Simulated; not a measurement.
Computed with DFT PBE, scalar-relativistic, plane waves, PAW. All cells share a 420 eV cutoff and Γ-centred k meshes spaced about 0.3 Å⁻¹ or finer (0.25 for metals, 2π included). No spin polarisation.

Temperature and zero-point effects are left out.

Compare these two cells of YPO₄, each relaxed at this level.

A.

```cif
data_structure
_symmetry_space_group_name_H-M 'I-42m'
_symmetry_Int_Tables_number 121
_cell_length_a 4.9156
_cell_length_b 4.9156
_cell_length_c 6.0428
_cell_angle_alpha 90.000
_cell_angle_beta 90.000
_cell_angle_gamma 90.000
_cell_volume 146.01
loop_
_atom_site_label
_atom_site_type_symbol
_atom_site_symmetry_multiplicity
_atom_site_Wyckoff_symbol
_atom_site_fract_x
_atom_site_fract_y
_atom_site_fract_z
_atom_site_occupancy
Y1 Y 2 b 0.00000 0.00000 0.50000 1
P1 P 2 a 0.00000 0.00000 0.00000 1
O1 O 8 i 0.18053 0.18053 0.84876 1
```

B.

```cif
data_structure
_symmetry_space_group_name_H-M 'I4_1/amd:1'
_symmetry_Int_Tables_number 141
_cell_length_a 6.9772
_cell_length_b 6.9772
_cell_length_c 6.0541
_cell_angle_alpha 90.000
_cell_angle_beta 90.000
_cell_angle_gamma 90.000
_cell_volume 294.72
loop_
_atom_site_label
_atom_site_type_symbol
_atom_site_symmetry_multiplicity
_atom_site_Wyckoff_symbol
_atom_site_fract_x
_atom_site_fract_y
_atom_site_fract_z
_atom_site_occupancy
Y1 Y 4 a 0.00000 0.50000 0.25000 1
P1 P 4 b 0.50000 0.00000 0.25000 1
O1 O 16 h 0.67408 0.00000 0.08922 1
```

Question: Which is lower in energy, and by how much?

Answer: B is lower, by 80 meV/atom. A has space group I-42m (No. 121), 12.2 Å³/atom and a gap of 4.85 eV on its mesh; B has the zircon type, space group I4_1/amd (No. 141), 12.3 Å³/atom and a gap of 5.89 eV. In A, Y has 8 O at 2.40–2.45 Å and 2 P at 3.02 Å; P is surrounded by 4 O at 1.55 Å and 2 Y at 3.02 Å; O is surrounded by 1 P at 1.55 Å and 2 Y at 2.40–2.45 Å. In B, Y is surrounded by 8 O at 2.34–2.39 Å and 2 P at 3.03 Å; P has 4 O at 1.56 Å and 2 Y at 3.03 Å; O has 1 P at 1.56 Å and 2 Y at 2.34–2.39 Å. Both come from trial cells of a structure search. B has the structure into which a cell as deposited in COD relaxes.

Kohn–Sham gaps at this level usually fall short of measured ones. With atoms moved at random, A and B came back.

Wall time of the runs, where recorded: PBE cell relaxation (4 runs, 6 to 12 atoms), 88 s to 2.8 min each on one thread; PBE phonon run, 34 min on 3 threads. They ran on Arm Neoverse N1. Launch command of the longest: `dft run input.yaml --threads 3 --pin off --max-ram 7680MiB --backend cpu --events-out ev --progress --plain --runs-dir out`. This isn't a like-for-like benchmark. The hosts were shared, and the program was a development build.
